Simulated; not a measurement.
A point defect in AlGaN$_{2}$

All numbers below come from an electronic-structure code, DFT PBE, scalar-relativistic, plane waves, PAW. (420 eV cutoff, 4×4×4 k-mesh, shifted by half a step, Gaussian smearing of 0.01 eV, collinear spin in charge 0 alone)

Host crystal, relaxed:

```
Al Ga N
1.0
     3.16827    0.00000    0.00000
     0.00000    3.16827    0.00000
     0.00000    0.00000    4.46314
Al Ga N
1 1 2
Direct
  0.50000 0.50000 0.50000
  0.00000 0.00000 0.00000
  0.50000 0.00000 0.73827
  0.00000 0.50000 0.26173
```

Supercell of 32 atoms, rows in host cell vectors: -2 0 -1; 2 0 -1; 0 -2 1. Atoms relax at the host's cell, keeping the symmetry that the supercell leaves at the site. The cell is small, so energies carry finite-size errors of tenths of an eV. The host's Kohn–Sham gap is 2.65 eV. Atoms are taken from and returned to the elements' standard states. Charged cells are corrected for image charges with the computed static dielectric tensor (mean 9.6) and aligned with the host's potential at far atoms (alignment terms reach 0.15 eV; the program doubts the alignment in some charges, where it is up to 0.15 eV). No band-filling term is added, and the Fermi level counts from the host's valence band top.

Starting moments were lost in some runs.

The defect is a foreign atom on an Al site at (0.500, 0.500, 0.500) of the host cell.

| charge | E_f at the valence band top (eV) | over the neutral state (eV) | moment (μB) | largest move (Å) | atoms near the site |
| --- | --- | --- | --- | --- | --- |
| +1 | -1.13 | -3.20 | 0.00 | 0.11 | 4 N at 1.80 Å |
| 0 | 2.06 | 0.00 | 0.00 | 0.11 | 4 N at 1.80 Å |
| -1 | 6.20 | 4.13 | 0.00 | 0.11 | 4 N at 1.79 Å |

Among the charges computed the stable one is +1 at the valence band top and stays so across the gap. In charge 0, -1 the extra carrier would gain by moving to a band edge of the host, so it isn't bound in the gap. In charge 0, -1 the cell has partly filled bands: a level of the defect may be part filled, the carrier may sit in the host's bands, or levels may cross between the k points, so transitions that involve it are doubtful.

Problem. Which element is it? Judge by the nearest distance in charge 0 and covalent radii.
A. Si
B. Pt
C. Te
D. Tl
E. Cr

Solution. A. The nearest neighbour is N at 1.80 Å, and the summed covalent radii with N are 2.10 Å for Cr, 2.07 Å for Pt, 1.82 Å for Si, 2.09 Å for Te, 2.16 Å for Tl, so Si fits best. Bonds can miss such sums by a tenth of an ångström or more.

Cost: 8 of the runs behind this took 1.4 s to 3.8 min of wall time each (median 26 s), on 1 to 4 threads of Arm Neoverse V1 or Arm Neoverse V2 (where recorded). For example: PBE single point, 24 s on 4 threads; PBE relaxation (3 runs), 43 s to 3.8 min each on 4 threads. Launch command of the longest: `dft run input.yaml --threads 4 --pin off --max-ram 10240MiB --backend cpu --events-out ev --progress --plain --runs-dir out`. Each time covers all that its run computed. Some machines were shared with other jobs. The program was a development build.
